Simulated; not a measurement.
# Trial inputs on TiBr₂

All trials start from this input:

```yaml
crystal:
  lattice:
    - [3.6290016496, 0.0, 0.0]
    - [-1.8145008248, 3.142807619, 0.0]
    - [0.0, 0.0, 6.492]
  atoms:
    - { symbol: Ti, position: [0.0, 0.0, 0.0], spin: 1.0 }
    - { symbol: Br, position: [0.3333333333, 0.6666666667, 0.25] }
    - { symbol: Br, position: [0.6666666667, 0.3333333333, 0.75] }
basis:
  ecutwfc: 420
kpoints:
  mp_grid: { grid: [6, 6, 2] }
hamiltonian:
  xc: pbe
scf:
  occupations: { method: gaussian, width: 0.1 }
  lower_state_search: "off"
output:
  forces: true
  stress: true
  eigenvalues: true
  populations: true
magnetization:
  spin_polarized: true
```

Command:

```bash
dft run input.yaml --threads 1 --pin off --max-ram 1331MiB --backend cpu --events-out ev --progress --plain --runs-dir out
```

The run converges in 20 SCF iterations on 14 irreducible k-points: pressure 1.89 GPa, largest force 0.003 eV/Å, no gap, cell moment 1.78 μB.

The inputs are trials, many of them unsound on purpose. Their numbers show the effect of the settings and aren't properties of the material. Each trial's input is given as a difference from the reference's; energies are extrapolated to zero smearing where there is one, and pressure is positive in compression.

Problem. Trial 1:

```diff
 crystal:
   atoms:
-    - { symbol: Ti, position: [0.0, 0.0, 0.0], spin: 1.0 }
+    - { symbol: Ti, position: [0.0, 0.0, 0.0], spin: 1.47 }
 hamiltonian:
-  xc: pbe
+  xc: blyp
```

What happens?

Solution. The run converges in 22 SCF iterations on 14 irreducible k-points: pressure 4.58 GPa, largest force 0.174 eV/Å, no gap, cell moment 1.55 μB. Forces of BLYP on these PAW sets can be off by 10 %.

Problem. Trial 2:

```diff
 crystal:
   atoms:
-    - { symbol: Ti, position: [0.0, 0.0, 0.0], spin: 1.0 }
+    - { symbol: Ti, position: [0.0, 0.0, 0.0], spin: -4.0 }
-basis:
-  ecutwfc: 420
+basis: {}
 kpoints:
-  mp_grid: { grid: [6, 6, 2] }
+  mp_grid: { kspacing: 0.81 }
 hamiltonian:
+  hubbard: { sites: [{ species: Ti, l: d, u: 5.4, j: 0.35 }] }
 scf:
+  max_iter: 40
```

What does the program give?

Solution. The run converges in 15 SCF iterations on 6 irreducible k-points: pressure 10.15 GPa, largest force 0.488 eV/Å, gap on the sampled k-points 3.44 eV (the reference is a metal, so it comes from the sampling or the changed settings), cell moment -2.00 μB. Under a U the state reached may not be the lowest.

Problem. Trial 3:

```diff
 crystal:
   atoms:
-    - { symbol: Ti, position: [0.0, 0.0, 0.0], spin: 1.0 }
+    - { symbol: Ti, position: [0.0, 0.0, 0.0], spin: 1.47 }
 basis:
-  ecutwfc: 420
+  ecutwfc: 500
 hamiltonian:
-  xc: pbe
+  xc: lda
```

What happens?

Solution. The run converges in 25 SCF iterations on 14 irreducible k-points: pressure -6.28 GPa, largest force 0.491 eV/Å, no gap, cell moment 0.17 μB.

Problem. Trial 4:

```diff
 crystal:
   atoms:
-    - { symbol: Ti, position: [0.0, 0.0, 0.0], spin: 1.0 }
+    - { symbol: Ti, position: [0.0, 0.0, 0.0], spin: 1.47 }
 kpoints:
-  mp_grid: { grid: [6, 6, 2] }
+  mp_grid: { kspacing: 0.72 }
 scf:
+  max_iter: 30
+  convergence: { dr2_threshold: "1e-7 eV" }
```

What does the program give?

Solution. The run converges in 19 SCF iterations on 6 irreducible k-points: energy 22.3 meV per atom below the reference, pressure -1.51 GPa, largest force 0.283 eV/Å, no gap, cell moment 0.00 μB. It warns that the count of filled bands differs between k-points; that the starting moments were lost; that the SCF threshold is loose for the stress.

Problem. Trial 5:

```diff
 crystal:
   atoms:
-    - { symbol: Ti, position: [0.0, 0.0, 0.0], spin: 1.0 }
+    - { symbol: Ti, position: [0.0, 0.0, 0.0], spin: 1.47 }
 basis:
-  ecutwfc: 420
+  ecutwfc: 220
 kpoints:
-  mp_grid: { grid: [6, 6, 2] }
+  mp_grid: { kspacing: 0.61 }
 hamiltonian:
+  hubbard: { sites: [{ species: Ti, l: d, u_eff: 4.6 }] }
```

How does this run end?

Solution. The run converges in 19 SCF iterations on 8 irreducible k-points: pressure 9.67 GPa (unreliable at so low a cutoff), largest force 0.522 eV/Å (unreliable too), gap on the sampled k-points 2.87 eV (the reference is a metal, so it comes from the sampling or the changed settings), cell moment 2.00 μB. It warns that the cutoff lies under the recommended one, 420 eV for these potentials.

Wall times with 3 atoms in the input: PBE+U single point (2 runs), 3.2 to 5.2 s each; PBE single point (2 runs), 3.7 to 9.2 s each; BLYP single point, 7.6 s; LDA single point, 11 s. They ran on one thread (processor not recorded). The times give a sense of scale, and aren't a controlled comparison. The program was a development build.
